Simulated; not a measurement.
Crystal: CuO (Tenorite).

```
CELL_PARAMETERS angstrom
2.34185 -1.71130 0.00000
2.34185 1.71130 0.00000
-0.85003 0.00000 5.05787
ATOMIC_POSITIONS crystal
Cu 0.50000 0.00000 0.50000
Cu 0.00000 0.50000 0.00000
O 0.41840 0.58160 0.75000
O 0.58160 0.41840 0.25000
```

```yaml
Program: an electronic-structure code
Task: relaxation of cell and atoms
Functional: RPBE
Dispersion: D3(BJ)
Potentials_or_basis: built-in PAW
Cutoff: "420 eV (not typed: the program's choice for these potentials)"
k_mesh: 10 × 10 × 5
Occupations: fermi-dirac, width 0.05 eV
Spin: no spin polarisation
```

At the start: volume 10.13 Å³/atom.

**Question.** How do energy, volume and symmetry change on relaxing?

**Answer.** It ends after 13 steps and the volume is 8.84 Å³/atom (-12.8 %); space group C2/c (No. 15, to 0.05 Å).

The path:
```csv
step,energy change (eV),largest force (eV/Å),volume (Å³)
1,0.0000,0.1363,40.54
2,-0.1338,0.0141,38.48
3,-0.2121,0.1861,36.31
4,-0.2411,0.0343,35.98
5,-0.2504,0.0037,35.61
6,-0.2512,0.0051,35.60
7,-0.2513,0.0018,35.56
8,-0.2451,0.0037,35.56
9,-0.2468,0.0030,35.39
10,-0.2468,0.0003,35.39
11,-0.2461,0.0000,35.39
12,-0.2463,0.0002,35.37
13,-0.2462,0.0002,35.37
```

Final structure:
```
Cu O
1.0
     2.42291   -1.50907   -0.12373
     2.42291    1.50907   -0.12373
    -1.14668    0.00000    4.89485
Cu O
2 2
Direct
  0.50000 0.00000 0.50000
  0.00000 0.50000 0.00000
  0.34229 0.65771 0.75000
  0.65771 0.34229 0.25000
```

Caveat: the plane-wave basis is chosen anew once the cell has moved, so the energies of steps on either side of that aren't comparable; the pressure holds a Pulay correction of +0.7 GPa for the finite cutoff; the volume moved by -13 % from the deposited cell, more than functionals usually miss; the run has no spin polarisation; the PAW data sets come from PBE, with cores solved anew for the run's functional, which leaves a small shift of forces and pressure.

Cost: the RPBE+D3(BJ) cell relaxation behind this (4 atoms in its input) took 95 s of wall time on 2 threads of Intel Xeon at 2.5 GHz (Skylake/Cascade Lake), with a peak memory of 0.46 GiB. Command: `dft run input.yaml --threads 2 --pin off --max-ram 5632MiB --backend cpu --events-out ev --progress --plain --runs-dir out`. The host was shared, and the program was a development build.
